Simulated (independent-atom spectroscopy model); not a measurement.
Calculated thin-foil intensities (RBEB ionisation, xraylib yields and rates) for an ideal detector. Only a fixed set of main lines is modelled (Kα, Kβ; from Sc Lℓ, Lη, Lα, Lβ1-4,6,15, Lγ1-3; from Gd Mα and Mβ, which are rough), and Siegbahn partners within 80 eV are merged at their weighted mean. Lines under 0.5 % are left out. Conditions: 200 keV beam, spectrum up to 20 keV.

Question: Every element of the compound shows at least one peak. Which elements are present, and in what ratio?

```
energy (keV)  relative intensity
       2.195               100.0
       2.281                53.3
       2.307                39.3
       2.464                 2.4
       2.622                40.4
       2.816                 3.3
       8.722                 3.3
       9.899                 6.6
       9.989                57.9
      10.647                0.62
      11.481                0.81
      11.561                 2.9
      11.824                22.7
      11.923                12.1
      11.992                 3.3
      13.830                 4.5
      14.158                0.75
      14.262                0.92
```

In this model the signal per atom, relative to the largest, is 1.00 for the peak at 2.195, 0.589 for the peak at 2.307, 0.606 for the peak at 2.622.

Answer: Hg₃S₂Cl₂. Assignments: 2.195 Hg Mα1,2, 2.281 Hg Mβ, 2.307 S Kα1,2, 2.464 S Kβ1,3, 2.622 Cl Kα1,2, 2.816 Cl Kβ1,3, 8.722 Hg Lℓ, 9.899 Hg Lα2, 9.989 Hg Lα1, 10.647 Hg Lη, 11.481 Hg Lβ6, 11.561 Hg Lβ4, 11.824 Hg Lβ1, 11.923 Hg Lβ2,15, 11.992 Hg Lβ3, 13.830 Hg Lγ1, 14.158 Hg Lγ2, 14.262 Hg Lγ3. Intensity over signal per atom gives Hg 100.0/1.00 ≈ 100, S 39.3/0.589 ≈ 67, Cl 40.4/0.606 ≈ 67, in the ratio 3 : 2 : 2.
